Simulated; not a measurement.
A run of the program:

The input input.yaml:

```yaml
crystal:
  lattice:
    - [-1.896365, 1.896365, 5.314996]
    - [1.896365, -1.896365, 5.314996]
    - [1.896365, 1.896365, -5.314996]
  atoms:
    - { symbol: W, position: [0.75, 0.25, 0.5] }
    - { symbol: W, position: [0.0, 0.0, 0.0] }
    - { symbol: "N", position: [0.197376, 0.197376, 0.0] }
    - { symbol: "N", position: [0.552624, 0.052624, 0.5] }
    - { symbol: "N", position: [0.947376, 0.447376, 0.5] }
    - { symbol: "N", position: [0.802624, 0.802624, 0.0] }
hamiltonian:
  xc: pbe
  pseudopotentials: { kind: paw }
kpoints:
  mp_grid: { grid: [10, 10, 10] }
scf:
  occupations: { method: fermi_dirac, width: 0.05 }
output:
  forces: true
  stress: true
  eigenvalues: true
  write_density: true
  write_potential: true
  elf: true
  volumetric_format: npy
```

Potentials or basis: built-in PAW.

Run with:

```console
$ dft run input.yaml --threads 2 --pin off --max-ram 5120MiB --backend cpu --events-out ev --progress --plain --runs-dir out
```

Hardware: 2 threads of Intel(R) Xeon(R) Processor @ 2.50GHz (Skylake/Cascade Lake) (shared host).

Task: How long does it take, and how much memory?

Result: Run time: 16 s on 2 threads of Intel(R) Xeon(R) Processor @ 2.50GHz (Skylake/Cascade Lake) (shared host), peak memory 0.51 GiB. Counts: scf iterations 7, plane waves 1469, k points 102, bands 30.
